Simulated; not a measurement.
All cells below were computed with r2SCAN (plane-wave PAW, no spin polarisation, atoms fixed as given).

Problem. Which of them gave these results: no gap, pressure -4.0 GPa, largest force 0.12 eV/Å, largest positive Bader charge +1.66 e?
A.
LaZn4 (500 eV, 4×3×3 mesh on the cell that ran, as a rule the primitive one, fermi-dirac 0.1 eV)
```cif
data_structure
_symmetry_space_group_name_H-M 'P 1'
_symmetry_Int_Tables_number 1
_cell_length_a 5.9583
_cell_length_b 6.0488
_cell_length_c 6.0225
_cell_angle_alpha 88.308
_cell_angle_beta 90.765
_cell_angle_gamma 113.640
_cell_volume 198.75
loop_
_atom_site_label
_atom_site_type_symbol
_atom_site_fract_x
_atom_site_fract_y
_atom_site_fract_z
_atom_site_occupancy
La1 La 0.72564 0.27823 0.73003 1
La2 La 0.25673 0.72816 0.26193 1
Zn1 Zn 0.15586 0.84720 0.73997 1
Zn2 Zn 0.84377 0.14995 0.23881 1
Zn3 Zn 0.39894 0.61482 0.75345 1
Zn4 Zn 0.60973 0.38607 0.24772 1
Zn5 Zn 0.21956 0.20904 0.00387 1
Zn6 Zn 0.78667 0.78653 0.50003 1
Zn7 Zn 0.78060 0.79970 0.98321 1
Zn8 Zn 0.20558 0.20435 0.49189 1
```
B.
SrZrN3 (500 eV, 6×6×6 mesh on the cell that ran, as a rule the primitive one, tetrahedron)
```cif
data_structure
_symmetry_space_group_name_H-M 'Pm-3m'
_symmetry_Int_Tables_number 221
_cell_length_a 4.2013
_cell_length_b 4.2013
_cell_length_c 4.2013
_cell_angle_alpha 90.000
_cell_angle_beta 90.000
_cell_angle_gamma 90.000
_cell_volume 74.16
loop_
_atom_site_label
_atom_site_type_symbol
_atom_site_symmetry_multiplicity
_atom_site_Wyckoff_symbol
_atom_site_fract_x
_atom_site_fract_y
_atom_site_fract_z
_atom_site_occupancy
Zr1 Zr 1 a 0.00000 0.00000 0.00000 1
Sr1 Sr 1 b 0.50000 0.50000 0.50000 1
N1 N 3 d 0.50000 0.00000 0.00000 1
```
C.
Ti2CS (500 eV, 12×12×3 mesh on the cell that ran, as a rule the primitive one, fermi-dirac 0.1 eV)
```
Ti C S
1.0
     3.23055    0.00000    0.00000
    -1.61528    2.79774    0.00000
     0.00000    0.00000   11.27171
Ti C S
4 2 2
Direct
  0.33333 0.66667 0.09900
  0.66667 0.33333 0.59900
  0.33333 0.66667 0.40100
  0.66667 0.33333 0.90100
  0.00000 0.00000 0.00000
  0.00000 0.00000 0.50000
  0.66667 0.33333 0.25000
  0.33333 0.66667 0.75000
```

Solution. C. The others gave SrZrN3: no gap, 4.7 GPa; LaZn4: no gap, -1.3 GPa.

Origins: SrZrN3, a known structure type with other elements, at an estimated volume; Ti2CS, a database entry at a rescaled volume; LaZn4, a known structure type with other elements, at an estimated volume. Caveats for one or more cells: empty levels are not fully converged; many states at the Fermi level without spin polarisation, so a magnetic state may lie lower; the k mesh is coarse if the cell is a metal.

Run times: 3 timed runs behind this (inputs of 5 to 10 atoms) took 30 s to 6.1 min of wall time each, on one thread (processor not recorded). The program was a development build.
